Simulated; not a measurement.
**ScAs: frozen-core PAW against all-electron methods**

```
Sc As
1.0
     0.00000    2.74113    2.74113
     2.74113    0.00000    2.74113
     2.74113    2.74113    0.00000
Sc As
1 1
Direct
  0.00000 0.00000 0.00000
  0.50000 0.50000 0.50000
```

Atoms are numbered in the order listed.

The conventional cell has a = 5.482 Å, b = 5.482 Å, c = 5.482 Å, α = 90.00°, β = 90.00°, γ = 90.00°. Around Sc (atom 1) lie 6 As at 2.74 Å. Around As (atom 2) lie 6 Sc at 2.74 Å.

The cell is the one relaxed in the Materials Project (mp-2052), not relaxed further here; entries there can be hypothetical.

Methods: DFT, PBEsol, PAW with the program's default frozen-core files, scalar-relativistic; DFT, PBEsol, all-electron LAPW, scalar-relativistic.

For PAW: a Γ-centred 10×10×10 k mesh, Fermi–Dirac smearing of 0.05 eV, cutoff 420 eV, no spin polarisation; the PAW files were made with PBE, and the program remakes their frozen cores for this functional. LAPW targets a basis error of 0.5 meV/atom. The runs share mesh, smearing and spin set-up. Plane-wave (PAW) pressures include the program's estimate of the Pulay term.

Stress and pressure are positive in compression.

Levels count from the Fermi level.

PAW results:

| quantity | PAW |
| --- | --- |
| pressure (GPa) | -3.41 |
| highest filled level at K (eV) | -1.571 |
| lowest empty level at K (eV) | 1.049 |
| highest filled level at X (eV) | -0.598 |
| lowest empty level at X (eV) | 2.038 |
| highest filled level at Γ (eV) | -11.653 |
| lowest empty level at Γ (eV) | 0.873 |

**Question.** What does full-potential LAPW give for the same quantities?

**Answer.** 
```csv
quantity,LAPW
pressure (GPa),-3.40
highest filled level at K (eV),-1.570
lowest empty level at K (eV),1.049
highest filled level at X (eV),-0.599
lowest empty level at X (eV),2.037
highest filled level at Γ (eV),-11.652
lowest empty level at Γ (eV),0.873
```

Cost: of two timed runs behind this (inputs of 2 atoms), the shorter needed 10 s of wall time and the longer 13 s, on one thread (processor not recorded). Launch command: `dft run input.yaml --threads 1 --pin off --max-ram 2048MiB --backend cpu --events-out ev --progress --plain --runs-dir out`. The program was a development build.
